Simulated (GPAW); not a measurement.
Runs of GPAW 26.7.0 on BeTe. It takes space group F-43m (No. 216, cubic). The conventional cell has a = 5.540 Å, b = 5.540 Å, c = 5.540 Å, α = 90.00°, β = 90.00°, γ = 90.00°. Te (site symmetry -43m) is surrounded by 4 Be at 2.40 Å. Be (site symmetry -43m) is surrounded by 4 Te at 2.40 Å. 

```csv
level,potentials or basis,optimizer,fmax,gap on the mesh (eV),pressure (GPa),relaxed volume (Å³/atom)
PBEsol+D4,"PAW data sets generated in the run's folder for this functional, pw",LBFGS,0.02 eV/Å,(a),0.0,21.50
revPBE+D3(BJ),"the program's PAW data sets (release 1.2.1) made for this functional, pw",BFGS,0.05 eV/Å,1.92,0.3,-
RPBE+D3(BJ),"the program's PAW data sets (release 1.2.1) made for this functional, pw",BFGS,0.02 eV/Å,1.58,-0.1,18.92
revPBE+D4,"the program's PAW data sets (release 1.2.1) made for this functional, pw",BFGS,0.01 eV/Å,1.98,0.0,(b)
RPBE+D4,"the program's PAW data sets (release 1.2.1) made for this functional, pw",FIRE,0.02 eV/Å,1.98,-0.1,21.57
```

Alike in all rows: task relaxation of cell and atoms; no spin polarisation; cell relaxed; k mesh 8 × 8 × 8; cutoff (eV) 800; smearing fermi-dirac 0.05 eV.

Fill in the values left out.

(a) 1.78; (b) 21.73.

Caveats: the real-space grid changes only in steps as the cell moves; spin-orbit coupling is left out, which moves the levels of the heavy elements; the relaxation stopped at its first step, so nothing moved (some runs); the volume moved by -11 % from the deposited cell, more than functionals usually miss (some runs).

A k mesh can miss the band edges, and the runs leave out spin-orbit coupling on Te.

Runs at the PBE level aren't shown here.

Wall times with 2 atoms in the input: revPBE+D3(BJ) cell relaxation, 12 s; RPBE+D3(BJ) cell relaxation, 39 s; revPBE+D4 cell relaxation, 62 s; PBEsol+D4 cell relaxation, 64 s; RPBE+D4 cell relaxation, 1.7 min. They ran on one thread of Arm Neoverse V2. Each time covers all that its run computed. The hosts were shared, so the times are rough.
